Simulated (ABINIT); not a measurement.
TaSe2:

```
Ta Se
1.0
     3.50985    0.00000    0.00000
    -1.75492    3.03962    0.00000
     0.00000    0.00000    6.59960
Ta Se
1 2
Direct
  0.00000 0.00000 0.00000
  0.33333 0.66667 0.24661
  0.66667 0.33333 0.75339
```

The cell is a database's computed one.

```yaml
Program: ABINIT 10.8.3 (patched build)
Task: relaxation of cell and atoms
Functional: PBEsol
Potentials_or_basis: JTH PAW PBE v2.0
Cutoff: 517 eV
k_mesh: 9 × 9 × 4
Occupations: fermi-dirac, width 0.05 eV
Spin: no spin polarisation
```

At the start: pressure -2.5 GPa; volume 23.47 Å³/atom.

How do energy, volume and symmetry change on relaxing?

Over 13 steps the energy falls by 18.2 meV/atom and the volume is 21.34 Å³/atom (-9.1 %); space group P-3m1 (No. 164, to 0.05 Å).

The path:
```csv
step,energy change (eV),largest force (eV/Å),pressure (GPa),volume (Å³)
1,0.0000,0.0326,-2.48,70.41
2,-0.0090,0.1209,-1.77,69.88
3,-0.0264,0.3707,0.55,68.04
4,-0.0310,0.3493,0.74,67.64
5,-0.0393,0.1205,0.43,66.87
6,-0.0400,0.0759,-0.01,67.11
7,-0.0404,0.0423,-0.27,67.20
8,-0.0411,0.0074,-0.54,67.21
9,-0.0432,0.0533,-1.00,66.99
10,-0.0475,0.1200,-1.43,66.15
11,-0.0519,0.1406,-1.24,64.64
12,-0.0538,0.0832,-0.70,64.31
13,-0.0547,0.0008,0.00,64.01
```

Final structure:
```
Ta Se
1.0
     3.42403    0.00000    0.00000
    -1.71202    2.96530    0.00000
     0.00000    0.00000    6.30447
Ta Se
1 2
Direct
  0.00000 0.00000 0.00000
  0.33333 0.66667 0.26436
  0.66667 0.33333 0.73564
```

Caveat: the PAW data sets were made with another functional, which shifts forces and pressure a little; this functional lacks dispersion, which binds the layers, so the pressure and a relaxed spacing across them are unreliable.

The PBEsol cell relaxation behind this (3 atoms in its input) took 21 min (wall time) on one thread of AMD EPYC 7R43 (Zen 3). Command: `abinit run.abi > log 2>&1`. The host was shared, so the time is rough.
